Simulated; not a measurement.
## SiO2: relaxation of cell and atoms with PBE

The system is SiO2.

```
Si O
1.0
     4.91497    0.00000    0.00000
    -2.45748    4.25649    0.00000
     0.00000    0.00000    5.43130
Si O
3 6
Direct
  0.46891 0.00000 0.33333
  0.00000 0.46891 0.66667
  0.53109 0.53109 0.00000
  0.85583 0.58661 0.88178
  0.73078 0.14417 0.54844
  0.41339 0.26922 0.21511
  0.14417 0.73078 0.45156
  0.58661 0.85583 0.11822
  0.26922 0.41339 0.78489
```

The cell comes from a database or a generator and needn't be the stable form of this composition.

```json
{"Program": "unnamed code", "Task": "relaxation of cell and atoms", "Functional": "PBE", "Potentials or basis": "built-in PAW", "Cutoff": "420 eV (not typed: the program's choice for these potentials)", "k mesh": "6 × 6 × 5", "Occupations": "fermi-dirac, width 0.05 eV", "Spin": "no spin polarisation"}
```

```json
{
 "Relaxed volume": "13.36 Å³/atom",
 "Relaxed cell": "a = 5.020 Å, b = 5.020 Å, c = 5.510 Å, α = 90.00°, β = 90.00°, γ = 120.00°",
 "Space group after relaxing (to 0.05 Å)": "P3_121 (No. 152)",
 "Energy gained by relaxing": "7.8 meV/atom",
 "Ionic steps": "10",
 "Pressure after relaxing": "0.0 GPa",
 "Band gap on the k mesh": "5.68 eV, indirect (least direct gap 6.01 eV)"
}
```

The path:
| step | energy change (eV) | largest force (eV/Å) | volume (Å³) |
| --- | --- | --- | --- |
| 1 | 0.0000 | 0.2847 | 113.63 |
| 2 | -0.0344 | 0.1443 | 115.41 |
| 3 | -0.0430 | 0.0467 | 117.40 |
| 4 | -0.0429 | 0.0508 | 118.47 |
| 5 | -0.0422 | 0.0216 | 118.96 |
| 6 | -0.0424 | 0.0013 | 118.94 |
| 7 | -0.0682 | 0.0011 | 118.94 |
| 8 | -0.0662 | 0.0038 | 119.88 |
| 9 | -0.0649 | 0.0014 | 120.25 |
| 10 | -0.0699 | 0.0015 | 120.25 |

Final structure:
```cif
data_structure
_symmetry_space_group_name_H-M 'P 1'
_symmetry_Int_Tables_number 1
_cell_length_a 5.0203
_cell_length_b 5.0203
_cell_length_c 5.5096
_cell_angle_alpha 90.000
_cell_angle_beta 90.000
_cell_angle_gamma 120.000
_cell_volume 120.25
loop_
_atom_site_label
_atom_site_type_symbol
_atom_site_fract_x
_atom_site_fract_y
_atom_site_fract_z
_atom_site_occupancy
Si1 Si 0.47651 0.00000 0.33333 1
Si2 Si 0.00000 0.47651 0.66667 1
Si3 Si 0.52349 0.52349 0.00000 1
O1 O 0.84129 0.58553 0.87207 1
O2 O 0.74424 0.15871 0.53874 1
O3 O 0.41447 0.25576 0.20541 1
O4 O 0.15871 0.74424 0.46126 1
O5 O 0.58553 0.84129 0.12793 1
O6 O 0.25576 0.41447 0.79459 1
```

Levels at points of the mesh, in eV from the valence-band top:
```csv
k point,band 22,band 23,band 24,band 25,band 26,band 27
"(0.00, 0.00, 0.00)",-0.50,-0.33,-0.33,5.68,9.09,9.09
"(0.00, -0.50, 0.00)",-0.79,-0.26,-0.01,7.84,8.62,9.45
```

Wall time 54 s on 4 threads of Intel(R) Xeon(R) Processor @ 2.50GHz (Skylake/Cascade Lake) (shared host), peak memory 0.47 GiB.

Caveat: odd divisions of the mesh miss points on the zone boundary, where band edges often lie, so the gap on the mesh can be too wide; the plane-wave basis is chosen anew once the cell has moved, so the energies of steps on either side of that aren't comparable; the pressure holds a Pulay correction of +0.6 GPa for the finite cutoff. PBE gaps usually lie below the measured ones, often by a third to a half.
